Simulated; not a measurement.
## LaZn: eigenvalues along the path

```yaml
crystal:
  lattice:
    - [3.75000, 0.00000, 0.00000]
    - [0.00000, 3.75000, 0.00000]
    - [0.00000, 0.00000, 3.75000]
  atoms:
    - { symbol: La, position: [0.50000, 0.50000, 0.50000] }
    - { symbol: Zn, position: [0.00000, 0.00000, 0.00000] }
```

Atoms are numbered in the order listed.

The cell is COD entry 9008827, as deposited and not checked against the literature; nothing was relaxed.

Spin–orbit coupling is left out, though it moves levels of the heavy atoms by tenths of an eV or more.

These are results of DFT, PBE, all-electron LAPW, scalar-relativistic, not measurements.

The runs use a Γ-centred 11×11×11 k mesh, Fermi–Dirac smearing of 0.05 eV, basis error target 0.25 meV/atom, no spin polarisation.

Path points, in fractions of the reciprocal vectors: Γ (0.000, 0.000, 0.000), X (0.000, 0.500, 0.000), M (0.500, 0.500, 0.000), R (0.500, 0.500, 0.500). Levels in eV from the Fermi level; bands 15 to 28, counted from the lowest band of the run. The gap is zero.

```
# k(1/Å) point b15 b16 b17 b18 b19 b20 b21 b22 b23 b24 b25 b26 b27 b28
0.000 Γ -16.19 -16.19 -16.19 -7.02 -7.02 -6.88 -6.88 -6.88 -6.05 -0.41 -0.41 1.69 1.69 1.69
0.105 - -16.23 -16.19 -16.19 -7.02 -7.01 -6.88 -6.88 -6.88 -5.99 -0.40 -0.38 1.66 1.69 1.69
0.209 - -16.32 -16.18 -16.18 -7.01 -6.99 -6.88 -6.88 -6.88 -5.80 -0.35 -0.30 1.55 1.67 1.67
0.314 - -16.47 -16.17 -16.17 -7.00 -6.96 -6.88 -6.88 -6.87 -5.51 -0.29 -0.28 1.44 1.63 1.63
0.419 - -16.63 -16.15 -16.15 -7.00 -6.93 -6.88 -6.88 -6.87 -5.14 -0.52 -0.19 1.44 1.55 1.55
0.524 - -16.78 -16.14 -16.14 -6.99 -6.89 -6.88 -6.88 -6.87 -4.69 -0.99 -0.10 1.43 1.43 1.54
0.628 - -16.91 -16.13 -16.13 -6.98 -6.88 -6.88 -6.87 -6.87 -4.19 -1.58 0.00 1.29 1.29 1.61
0.733 - -16.99 -16.12 -16.12 -6.97 -6.87 -6.87 -6.87 -6.85 -3.66 -2.19 0.06 1.19 1.19 1.56
0.838 X -17.02 -16.11 -16.11 -6.97 -6.87 -6.87 -6.87 -6.84 -3.32 -2.56 0.09 1.15 1.15 1.55
0.942 - -17.01 -16.15 -16.11 -6.97 -6.88 -6.88 -6.87 -6.84 -3.36 -2.48 0.15 1.02 1.17 1.67
1.047 - -17.00 -16.23 -16.10 -6.96 -6.90 -6.88 -6.88 -6.84 -3.46 -2.24 0.31 0.82 1.25 1.76
1.152 - -16.97 -16.36 -16.09 -6.96 -6.92 -6.90 -6.89 -6.83 -3.62 -1.89 0.57 0.66 1.36 1.77
1.257 - -16.94 -16.50 -16.07 -6.95 -6.94 -6.91 -6.91 -6.82 -3.80 -1.46 0.56 0.87 1.48 1.74
1.361 - -16.91 -16.65 -16.06 -6.96 -6.96 -6.92 -6.92 -6.80 -3.97 -0.99 0.50 1.08 1.57 1.69
1.466 - -16.89 -16.76 -16.04 -6.98 -6.96 -6.93 -6.93 -6.78 -4.11 -0.51 0.48 1.04 1.63 1.73
1.571 - -16.87 -16.84 -16.04 -6.99 -6.97 -6.94 -6.94 -6.77 -4.20 -0.04 0.47 0.78 1.66 1.79
1.676 M -16.86 -16.86 -16.03 -7.00 -6.97 -6.95 -6.95 -6.77 -4.23 0.33 0.47 0.47 1.67 1.81
1.824 - -16.85 -16.84 -16.04 -6.99 -6.97 -6.94 -6.94 -6.78 -4.17 -0.23 0.49 0.90 1.65 1.79
1.972 - -16.79 -16.77 -16.06 -6.97 -6.96 -6.94 -6.91 -6.80 -4.06 -0.81 0.51 1.18 1.60 1.72
2.120 - -16.71 -16.67 -16.08 -6.96 -6.94 -6.92 -6.89 -6.84 -4.11 -1.05 0.49 1.15 1.56 1.62
2.268 - -16.59 -16.54 -16.11 -6.96 -6.92 -6.91 -6.88 -6.87 -4.49 -0.78 0.34 0.93 1.55 1.58
2.416 - -16.46 -16.41 -16.14 -6.98 -6.93 -6.90 -6.90 -6.86 -5.04 -0.37 0.09 0.90 1.60 1.60
2.564 - -16.32 -16.30 -16.17 -7.00 -6.98 -6.89 -6.88 -6.87 -5.57 -0.29 -0.17 1.29 1.65 1.66
2.712 - -16.23 -16.22 -16.18 -7.01 -7.01 -6.88 -6.88 -6.87 -5.93 -0.37 -0.35 1.60 1.68 1.69
2.860 Γ -16.19 -16.19 -16.19 -7.02 -7.02 -6.88 -6.88 -6.88 -6.05 -0.41 -0.41 1.69 1.69 1.69
3.042 - -16.23 -16.22 -16.22 -7.01 -7.01 -6.88 -6.88 -6.87 -5.86 -0.33 -0.33 1.56 1.67 1.67
3.223 - -16.32 -16.28 -16.28 -6.97 -6.97 -6.89 -6.89 -6.87 -5.35 -0.12 -0.12 1.12 1.53 1.53
3.404 - -16.44 -16.38 -16.38 -6.93 -6.93 -6.90 -6.89 -6.89 -4.68 0.07 0.07 0.69 1.30 1.30
3.586 - -16.55 -16.49 -16.49 -6.93 -6.91 -6.91 -6.87 -6.87 -4.11 -0.27 -0.27 0.78 1.40 1.40
3.767 - -16.63 -16.60 -16.60 -6.95 -6.90 -6.90 -6.84 -6.84 -3.72 -0.94 -0.94 1.12 1.66 1.66
3.949 - -16.70 -16.68 -16.68 -6.94 -6.89 -6.89 -6.80 -6.80 -3.34 -1.55 -1.55 0.52 1.79 1.79
4.130 - -16.74 -16.74 -16.74 -6.90 -6.88 -6.88 -6.77 -6.77 -2.77 -1.96 -1.96 -0.68 1.85 1.85
4.311 R -16.75 -16.75 -16.75 -6.88 -6.88 -6.88 -6.76 -6.76 -2.11 -2.11 -2.11 -1.62 1.86 1.86
4.459 - -16.76 -16.73 -16.73 -6.89 -6.89 -6.88 -6.77 -6.77 -2.65 -2.03 -1.98 -0.90 1.85 1.86
4.608 - -16.79 -16.68 -16.67 -6.92 -6.90 -6.88 -6.80 -6.78 -3.17 -1.79 -1.64 0.10 1.81 1.82
4.756 - -16.83 -16.58 -16.57 -6.95 -6.92 -6.88 -6.84 -6.79 -3.51 -1.41 -1.22 1.00 1.70 1.73
4.904 - -16.88 -16.47 -16.45 -6.96 -6.92 -6.88 -6.88 -6.81 -3.66 -1.05 -0.92 1.44 1.53 1.59
5.052 - -16.93 -16.34 -16.32 -6.95 -6.92 -6.91 -6.88 -6.82 -3.65 -1.39 -0.35 0.99 1.65 1.73
5.200 - -16.98 -16.23 -16.22 -6.95 -6.92 -6.89 -6.88 -6.83 -3.54 -1.95 0.26 0.52 1.69 1.77
5.348 - -17.01 -16.14 -16.14 -6.97 -6.89 -6.88 -6.87 -6.84 -3.39 -2.39 0.20 0.82 1.34 1.73
5.496 X -17.02 -16.11 -16.11 -6.97 -6.87 -6.87 -6.87 -6.84 -3.32 -2.56 0.09 1.15 1.15 1.55
6.681 R -16.75 -16.75 -16.75 -6.88 -6.88 -6.88 -6.76 -6.76 -2.11 -2.11 -2.11 -1.62 1.86 1.86
6.786 - -16.76 -16.76 -16.73 -6.88 -6.88 -6.88 -6.77 -6.76 -2.48 -2.04 -2.04 -1.18 1.85 1.86
6.890 - -16.77 -16.77 -16.65 -6.89 -6.89 -6.89 -6.79 -6.76 -2.94 -1.85 -1.85 -0.53 1.83 1.85
6.995 - -16.79 -16.79 -16.54 -6.91 -6.90 -6.90 -6.82 -6.76 -3.35 -1.55 -1.55 0.14 1.76 1.84
7.100 - -16.81 -16.81 -16.41 -6.93 -6.92 -6.92 -6.86 -6.77 -3.67 -1.14 -1.14 0.76 1.57 1.83
7.204 - -16.83 -16.83 -16.27 -6.95 -6.93 -6.93 -6.90 -6.77 -3.92 -0.67 -0.67 1.18 1.22 1.82
7.309 - -16.85 -16.85 -16.15 -6.98 -6.94 -6.94 -6.94 -6.77 -4.09 -0.16 -0.16 0.75 1.49 1.82
7.414 - -16.86 -16.86 -16.06 -6.99 -6.96 -6.94 -6.94 -6.77 -4.19 0.28 0.28 0.44 1.63 1.81
7.519 M -16.86 -16.86 -16.03 -7.00 -6.97 -6.95 -6.95 -6.77 -4.23 0.33 0.47 0.47 1.67 1.81
```

Timing: the run behind this (2 atoms in its input) took 18 s (wall time) on one thread (processor not recorded). The program was a development build.
